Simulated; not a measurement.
**AlAu, a database entry at a rescaled volume**

```
CELL_PARAMETERS angstrom
6.48412 0.00000 0.00000
0.00000 3.37245 0.00000
-0.35104 0.00000 6.39911
ATOMIC_POSITIONS crystal
Al 0.31800 0.25000 0.92110
Al 0.68200 0.75000 0.07890
Au 0.47370 0.25000 0.30920
Au 0.52630 0.75000 0.69080
Au 0.00760 0.25000 0.18710
Au 0.99240 0.75000 0.81290
Al 0.82150 0.25000 0.54920
Al 0.17850 0.75000 0.45080
```

Single point with PBE, no spin polarisation. Cutoff 420 eV, PAW datasets, 5×8×5 Γ-centred k mesh, cold filling (width 0.2233 eV).

Forces: The largest is on Al8 (and as large on other atoms): 0.21 eV/Å, components (0.05, 0.00, 0.21). It makes 136° with the line to a nearest neighbour, Au5 at 2.59 Å, pointing away from it.
At the Fermi level: It is a metal, with about 1.9 states/eV a cell as the mean within 0.25 eV of the Fermi level, mostly Al p (50 %), Al s (18 %) and Au d (12 %).
Charges: Bader charges in e: Al +1.68 to +1.74, Au -1.71. In the mean Al gives up most and Au takes most.
Formation energy: -0.40 eV an atom against the elements' usual phases (free molecules for gases, crystals otherwise, with no correction for O₂ or N₂), so it is bound against them; other compounds may still compete. Relaxing would lower it.
Stress: The pressure is 0.3 GPa (compression positive), so with the atoms held at these fractions the cell is close to zero pressure. The principal stresses -0.9, 0.4, 1.3 GPa differ, so its shape would change too.

Origin: a database entry at a rescaled volume. Caveats: wide smearing.

Cost: the run behind this (8 atoms in its input) needed 2.2 min of wall time on one thread (processor not recorded). The command was `dft run input.yaml --threads 1 --pin off --max-ram 2560MiB --backend cpu --events-out ev --progress --plain --runs-dir out`. The program was a development build.
